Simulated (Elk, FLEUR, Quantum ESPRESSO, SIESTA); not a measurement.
One calculation of PbS, 4 ways

```
Pb S
1.0
     0.00000    2.96575    2.96575
     2.96575    0.00000    2.96575
     2.96575    2.96575    0.00000
Pb S
1 1
Direct
  0.00000 0.00000 0.00000
  0.50000 0.50000 0.50000
```

Alike in all runs: task equation of state; functional LDA; k mesh 8 × 8 × 8; occupations fermi-dirac, width 0.05 eV; no spin polarisation; no spin-orbit coupling. LDA stands for any of its common fits.

```json
{"program and potentials": "FLEUR, all-electron, FLAPW", "plane-wave cutoff (eV)": "-", "notes": "-", "equilibrium volume (Å³/atom)": "24.94", "bulk modulus (GPa)": "63.7"}
{"program and potentials": "SIESTA, files PseudoDojo sr-lda-0.4.1-standard, DZP (energy shift 0.003 Ry; two zetas on semicore shells)", "plane-wave cutoff (eV)": "-", "notes": "atomic basis", "equilibrium volume (Å³/atom)": "25.33", "bulk modulus (GPa)": "63.4"}
{"program and potentials": "Elk, all-electron APW+lo, large basis", "plane-wave cutoff (eV)": "-", "notes": "-", "equilibrium volume (Å³/atom)": "24.97", "bulk modulus (GPa)": "63.6"}
{"program and potentials": "Quantum ESPRESSO, PseudoDojo 0.4.1 SR LDA standard", "plane-wave cutoff (eV)": "762", "notes": "-", "equilibrium volume (Å³/atom)": "24.95", "bulk modulus (GPa)": "63.8"}
```

The equilibrium volume spans 24.94 (FLEUR, all-electron, FLAPW) to 25.33 Å³/atom (SIESTA, files PseudoDojo sr-lda-0.4.1-standard, DZP (energy shift 0.003 Ry; two zetas on semicore shells)), with all-electron results at 24.94 to 24.97. The bulk modulus spans 63.4 (SIESTA, files PseudoDojo sr-lda-0.4.1-standard, DZP (energy shift 0.003 Ry; two zetas on semicore shells)) to 63.8 GPa (Quantum ESPRESSO, PseudoDojo 0.4.1 SR LDA standard), with all-electron results at 63.6 to 63.7. Rows in atomic bases carry the error of their basis and grid, which can be large.

The functional is the same throughout but for its coding, so the spread measures potentials, basis and numerics; runs on potential files found faulty are left out.

Wall-clock times with 2 atoms in the input: LDA equation of state in Quantum ESPRESSO, 2.4 min on one thread of Arm Neoverse V1. The times give a sense of scale. The hosts were shared, so the times are rough. The version of Quantum ESPRESSO was 7.5.
